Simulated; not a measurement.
**CoSi under compression and expansion**

```xyz
2
Lattice="2.7813 0.0000 0.0000 0.0000 2.7813 0.0000 0.0000 0.0000 2.7813" Properties=species:S:1:pos:R:3 pbc="T T T"
Co    0.0000    0.0000    0.0000
Si    1.3907    1.3907    1.3907
```

Structure from Materials Project entry mp-22746 (possibly hypothetical), not relaxed further.

Other magnetic orders may lie lower; this is the state that the run reached.

Levels of theory: DFT, r2SCAN, all-electron LAPW, scalar-relativistic; DFT, r2SCAN, PAW with the program's default frozen-core files, scalar-relativistic.

For LAPW: a Γ-centred 12×12×12 k mesh, Fermi–Dirac smearing of 0.03 eV, basis error target 0.25 meV/atom, spin-polarised from start moments Co1 2 μB. PAW takes a cutoff of 500 eV at this cell (files made with PBE, cores remade for this functional). The runs share mesh, smearing and spin set-up. Plane-wave (PAW) pressures include the program's estimate of the Pulay term.

The cell above is scaled evenly, with fractional coordinates and shape held.

Question: Estimate the equilibrium volume and bulk modulus that LAPW (all electrons) gives for this fixed shape.

Answer: V0 = 10.56 Å³/atom, B0 = 211 GPa, B0′ = 2.3, from a third-order Birch–Murnaghan fit to these pressures:
```csv
V/V(cell),V (Å³/atom),"P, LAPW (GPa)","P, PAW (GPa)","moment, LAPW (μB)","free energy over the lowest listed, PAW (meV/atom)"
0.9405,10.118,9.50,9.42,0.86,11.5
0.9700,10.435,2.51,2.41,0.91,0.0
1.0000,10.758,-3.80,-3.91,0.92,1.6
1.0300,11.081,-9.56,-9.52,0.92,15.2
1.0600,11.403,-14.78,-14.71,0.92,39.7
```

PAW's V0 lies -0.04 % from the all-electron value and its B0 -0.3 %. Symmetry fixes shape and coordinates here, so this is the relaxed modulus.

Timing: 10 timed runs behind this (inputs of 2 atoms) took 17 to 81 s of wall time each (median 57 s), on one thread (processor not recorded). The program was a development build.
